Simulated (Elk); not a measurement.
An Elk run on Zr with settings drawn from a wide range, so not all are converged; totals and levels move with the basis, and no second program has checked them. These are results of Elk 11.2.3 with local patches, DFT, PBE, all-electron APW+lo, Dirac cores, scalar-relativistic bands, not measurements. Elk's input is in atomic units.

Command: `OMP_NUM_THREADS=1 elk` The run took 27 s on 1 thread of Arm Neoverse N1, with other jobs on the host, peak memory 0.08 GiB.

```
tasks
  0
  110
  115
  10

xctype
  20

rgkmax
  6

gmaxvr
  12

lmaxapw
  12

lmaxo
  8

lmaxi
  3

nrmtscf
  2

nempty
  6

epspot
  1e-05

epsengy
  1e-05

maxscl
  60

swidth
  0.008

stype
  3

lradstp
  4

mixtype
  3

hmaxvr
  6

nxoapwlo
  1

tforce
  .false.

sppath
  './'

avec
  -3.47215151483 3.47215151483 3.47215151483
  3.47215151483 -3.47215151483 3.47215151483
  3.47215151483 3.47215151483 -3.47215151483

atoms
  1
  'Zr.in'
  1
  0.000000000000 0.000000000000 0.000000000000   0.000 0.000 0.000

ngridk
  10 10 10

wplot
  120 100 1
  -0.55 0.3
```

Muffin-tin radii in the species files: Zr 2.60 bohr.

Structure from Materials Project entry mp-41 (possibly hypothetical), not relaxed further. The listed cell was then made from it by scaling, straining or moving an atom.

Problem. What does the run give?

Solution. It converged; total energy -3599.1866 Ha, charge error 0.0000 e; sphere charges Zr 37.80 e; gap none; Zr core levels 1s 17811.9, 2s 2462.8, 2p1/2 2253.9, 2p3/2 2168.0, 3s 398.9, 3p1/2 321.2, 3p3/2 307.5, 3d3/2 170.5, 3d5/2 168.0 eV below the Fermi level; 14 SCF iterations.
